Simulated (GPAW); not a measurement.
Crystal: SmS.

```
Sm S
1.0
     0.00000    2.94000    2.94000
     2.94000    0.00000    2.94000
     2.94000    2.94000    0.00000
Sm S
1 1
Direct
  0.50000 0.50000 0.50000
  0.00000 0.00000 0.00000
```

Base run:

- Program: GPAW 26.7.0
- Functional: PBE
- Potentials or basis: GPAW PAW data sets (gpaw-data 1.2.1)
- Cutoff: 800 eV
- Basis: pw
- k mesh: 8 × 8 × 8
- Occupations: fermi-dirac, width 0.05 eV
- Spin: collinear spin, ferromagnetic start
- Starting moments: [2.5, 0.0] μB
- Fixed moment: 2.5 μB

Its results: pressure -5.4 GPa; net moment 2.50 μB per cell; site moments Sm +2.83; S -0.03 μB.

Q: After a change of settings the same cell gave: pressure -1.5 GPa; net moment 5.96 μB per cell; site moments Sm +5.54; S -0.07 μB. Which change was it?
A. fixed moment from 2.5 μB to none; moments at the start from [2.5, 0.0] to [6.5, 0.0]
B. fixed moment from 2.5 μB to 3.75 μB; moments at the start from [2.5, 0.0] to [3.75, 0.0]
C. fixed moment from 2.5 μB to 6.25 μB; moments at the start from [2.5, 0.0] to [6.25, 0.0]
D. fixed moment from 2.5 μB to 1.25 μB; moments at the start from [2.5, 0.0] to [1.25, 0.0]

A: A.

Caveats: one-centre terms of the f shell are cut off; the magnetic or orbital state may not be the lowest; the total moment is fixed, so each spin has its own Fermi level (some runs).

Cost: 6 timed runs behind this (PBE single point; inputs of 2 atoms) took 63 s to 1.9 min of wall time each (median 94 s), on one thread of AMD EPYC 7R43 (Zen 3) or Intel Xeon 6975P-C (Granite Rapids). The hosts were shared, so the times are rough.
